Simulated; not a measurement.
## Two inputs for NaLiSi₂H₄O₇

This input was run with an electronic-structure code:

```yaml
crystal:
  lattice:
    - [7.282402, -4.209516, 0.0]
    - [7.282402, 4.209516, 0.0]
    - [-0.595881, 0.0, 5.090887]
  atoms:
    - { symbol: Na, position: [0.853873, 0.146127, 0.75] }
    - { symbol: Na, position: [0.146127, 0.853873, 0.25] }
    - { symbol: Li, position: [0.490201, 0.509799, 0.75] }
    - { symbol: Li, position: [0.509799, 0.490201, 0.25] }
    - { symbol: Si, position: [0.589486, 0.783874, 0.553587] }
    - { symbol: Si, position: [0.216126, 0.410514, 0.946413] }
    - { symbol: Si, position: [0.410514, 0.216126, 0.446413] }
    - { symbol: Si, position: [0.783874, 0.589486, 0.053587] }
    - { symbol: H, position: [0.948705, 0.747617, 0.524859] }
    - { symbol: H, position: [0.252383, 0.051295, 0.975141] }
    - { symbol: H, position: [0.051295, 0.252383, 0.475141] }
    - { symbol: H, position: [0.747617, 0.948705, 0.024859] }
    - { symbol: H, position: [0.112171, 0.721498, 0.72991] }
    - { symbol: H, position: [0.278502, 0.887829, 0.77009] }
    - { symbol: H, position: [0.887829, 0.278502, 0.27009] }
    - { symbol: H, position: [0.721498, 0.112171, 0.22991] }
    - { symbol: O, position: [0.448, 0.706439, 0.511601] }
    - { symbol: O, position: [0.293561, 0.552, 0.988399] }
    - { symbol: O, position: [0.552, 0.293561, 0.488399] }
    - { symbol: O, position: [0.706439, 0.448, 0.011601] }
    - { symbol: O, position: [0.675332, 0.766163, 0.862444] }
    - { symbol: O, position: [0.233837, 0.324668, 0.637556] }
    - { symbol: O, position: [0.324668, 0.233837, 0.137556] }
    - { symbol: O, position: [0.766163, 0.675332, 0.362444] }
    - { symbol: O, position: [0.5, 0.0, 0.5] }
    - { symbol: O, position: [0.0, 0.5, 0.0] }
    - { symbol: O, position: [0.022225, 0.804629, 0.599127] }
    - { symbol: O, position: [0.195371, 0.977775, 0.900873] }
    - { symbol: O, position: [0.977775, 0.195371, 0.400873] }
    - { symbol: O, position: [0.804629, 0.022225, 0.099127] }
kpoints:
  mp_grid: { grid: [3, 3, 4], shift: [0.5, 0.5, 0.5] }
scf:
  occupations: { method: tetrahedron }
hamiltonian:
  xc: pbe
  pseudopotentials: { kind: paw }
output:
  forces: true
  stress: true
  populations: true
  efg:
    quadrupole_moments_barn: { Na: 0.104, Li: -0.0401, H: 0.00285783, O: -0.02558 }
    contact_densities: true
  write_density: true
  write_potential: true
  elf: true
  volumetric_format: npy
total_charge: 1
```

```sh
dft run input.yaml --threads 1 --pin off --max-ram 2560MiB --backend cpu --events-out ev --progress --plain --runs-dir out
```

It converged. Of its output the block on the nuclei alone is shown, without the SCF iterations, energies, forces and stress (one atom of each set):

```
--- PAW observables at the nuclei: V_zz in 10²¹ V/m², potentials from the cell's mean, atoms counted from 1 ---
  atom   1  Na V_zz =    -1.238634   η = 0.9176   by run symmetry: allowed   C_q = -3.1148 MHz
            electrostatic potential = -976.850462 V   contact ρ = 5904.111336 e/Å³
  atom   3  Li V_zz =    -0.023427   η = 0.5081   by run symmetry: allowed   C_q = +0.0227 MHz
            electrostatic potential = -166.519629 V   contact ρ = 94.495710 e/Å³
  atom   5  Si V_zz =    -3.025182   η = 0.1695   by run symmetry: allowed
            electrostatic potential = -1353.349706 V   contact ρ = 12801.954954 e/Å³
  atom   9  H  V_zz =    +3.616810   η = 0.1044   by run symmetry: allowed   C_q = +0.2499 MHz
            electrostatic potential = -35.800711 V   contact ρ = 2.919518 e/Å³
  atom  13  H  V_zz =    +3.467458   η = 0.1276   by run symmetry: allowed   C_q = +0.2396 MHz
            electrostatic potential = -35.771810 V   contact ρ = 2.908361 e/Å³
  atom  17  O  V_zz =    -3.074617   η = 0.8056   by run symmetry: allowed   C_q = +1.9017 MHz
            electrostatic potential = -618.111466 V   contact ρ = 2156.529825 e/Å³
  atom  21  O  V_zz =    +7.468958   η = 0.3465   by run symmetry: allowed   C_q = -4.6197 MHz
            electrostatic potential = -617.204793 V   contact ρ = 2154.884830 e/Å³
  atom  25  O  V_zz =    +9.254807   η = 0.4571   by run symmetry: allowed   C_q = -5.7243 MHz
            electrostatic potential = -617.226911 V   contact ρ = 2153.414102 e/Å³
  atom  27  O  V_zz =   -13.530561   η = 0.8891   by run symmetry: allowed   C_q = +8.3689 MHz
            electrostatic potential = -617.408144 V   contact ρ = 2155.047205 e/Å³
```

(1) Can these gradients be trusted, and how do they compare with a run on standard settings?

Answers

(1) Only as results of these settings. Against the standard input the change is `scf.occupations.width`: 0.02 → not typed; `scf.occupations.method`: fermi_dirac → tetrahedron; `kpoints.mp_grid.shift`: not typed → [0.5, 0.5, 0.5]; `total_charge`: not typed → 1. A site carries the number of its first atom; V_zz in 10²¹ V/m².

```csv
site,atom,V_zz standard,η standard,V_zz here,η here
Na,1,1.14,0.99,-1.24,0.92
Li,3,-0.048,0.20,-0.023,0.51
Si,5,-3.15,0.14,-3.03,0.17
H9,9,3.58,0.11,3.62,0.10
H13,13,3.40,0.13,3.47,0.13
O17,17,4.43,0.33,-3.07,0.81
O21,21,8.21,0.55,7.47,0.35
O25,25,10.22,0.06,9.25,0.46
O27,27,-14.07,0.85,-13.53,0.89
```

The largest change of V_zz along a kept axis is on O25, from 10.22 to 9.25. The whole tensor moves most on O17, by 2.98 along its most changed direction. In per cent, |V_zz| changes by -4 on Si, +1 to +2 on H, -9 to -4 on O (all sites that start above 2, bar those whose gradient vanishes or changes sign or whose main axis turns by over 40°). Where |V_zz| stays above 0.1 and the axes keep their order, η moves most on O25, from 0.06 to 0.46. On O17, Na the largest principal value lies along another axis in the second run, so the two V_zz can't be compared directly. The changed cell holds a charge of +1 on a uniform background, so it isn't the neutral crystal. It has an odd number of electrons and no spin polarisation, so the extra carrier is shared by both spins and spread out, where a real one carries spin and can localise. At these positions the changed run has forces up to 0.5 eV/Å, so its atoms aren't at their own equilibrium. The gap no longer holds the Fermi energy in the changed run, so its gradients also hang on the k-mesh and the smearing. SCF iterations: 8 and 14. New warnings: band table not solved further, tetrahedron derivatives may miss energy slope.

On the reference run: The largest force is 0.3 eV/Å, so the atoms aren't at the calculated equilibrium and relaxing them would move these values. The lattice is static: at room temperature water may turn and average the couplings of its hydrogen.

Timing: of two timed runs behind this (inputs of 30 atoms), the shorter took 46 s of wall time and the longer 48 s, on one thread of Arm Neoverse V1. The hosts were shared, so the times are rough. The program was a development build.
